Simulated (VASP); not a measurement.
# HfSi₂: restarted molecular dynamics, 2 variants

HfSi₂, Cmcm (no. 63), 12 atoms in the cell. PBE, molecular dynamics; PAW potentials Hf, Si (PBE set).

| Restart from | Temperature at the end (K) | The same without a restart (K) | Potential energy at the end (eV/atom) | The same without a restart (eV/atom) | Electronic steps in the first step after the restart | Time (s) |
|---|---|---|---|---|---|---|
| CONTCAR with velocities, WAVECAR read | 626.0 | 626.0 | -7.29522 | -7.29522 | 5 | 293 |
| CONTCAR with velocities, no WAVECAR | 626.0 | 626.0 | -7.29522 | -7.29522 | 17 | 346 |

Limits: 120 fs of 12 atoms are too short for converged averages; the cell is only 3.6 Å across, so each atom moves in step with near copies of itself.

## Input of the first row

INCAR.step1:
```
GGA      = PE             # functional
PREC     = Normal         # precision mode
ENCUT    = 250            # plane-wave cutoff, eV
EDIFF    = 1E-6           # SCF threshold, eV
NELMIN   = 4            
NELM     = 60             # most SCF steps
ALGO     = Fast           # electronic algorithm
LREAL    = Auto         
LASPH    = True           # aspherical terms in the spheres
ISMEAR   = -1             # smearing method
SIGMA    = 0.05           # smearing width, eV
ISYM     = 0            
LWAVE    = True           # write WAVECAR
LCHARG   = False          # write CHGCAR
IBRION   = 0              # ionic algorithm
NSW      = 30             # ionic steps
POTIM    = 2.0            # step
TEBEG    = 1000         
ISIF     = 2              # what is computed and relaxed
RANDOM_SEED= 459650 0 0   
MDALGO   = 2            
SMASS    = 0            
KPAR     = 2             
```

INCAR.step2, as INCAR.step1 but for:
```
- LWAVE = True
+ LWAVE = False
```

KPOINTS:
```
k-points
0
Gamma
  3 1 3
```

POSCAR.step1:
```
HfSi2
1.0
    3.6720000000      0.0000000000      0.0000000000
    0.0000000000     14.5700000000      0.0000000000
    0.0000000000      0.0000000000      3.6410000000
Hf Si
4 8
Direct
    0.5000000000      0.3940000000      0.7500000000
    0.0000000000      0.1060000000      0.2500000000
    0.0000000000      0.8940000000      0.7500000000
    0.5000000000      0.6060000000      0.2500000000
    0.0000000000      0.2500000000      0.7500000000
    0.5000000000      0.2500000000      0.2500000000
    0.5000000000      0.0590000000      0.7500000000
    0.0000000000      0.4410000000      0.2500000000
    0.5000000000      0.7500000000      0.7500000000
    0.0000000000      0.7500000000      0.2500000000
    0.0000000000      0.5590000000      0.7500000000
    0.5000000000      0.9410000000      0.2500000000
```

Commands (each step's output is kept before the next begins):
```
cat potpaw_PBE.64/Hf/POTCAR potpaw_PBE.64/Si/POTCAR > POTCAR
cp INCAR.step1 INCAR
cp POSCAR.step1 POSCAR
mpirun -np 2 vasp_std > vasp.out
cp CONTCAR POSCAR
cp INCAR.step2 INCAR
mpirun -np 2 vasp_std > vasp.out
```

Changes of the last row against the first:
```
(step 1)
- LWAVE = True
+ LWAVE = False
```

VASP 6.6.1 took 293 s on 2 cores (AMD EPYC 7R43 (Zen 3)), a shared host.
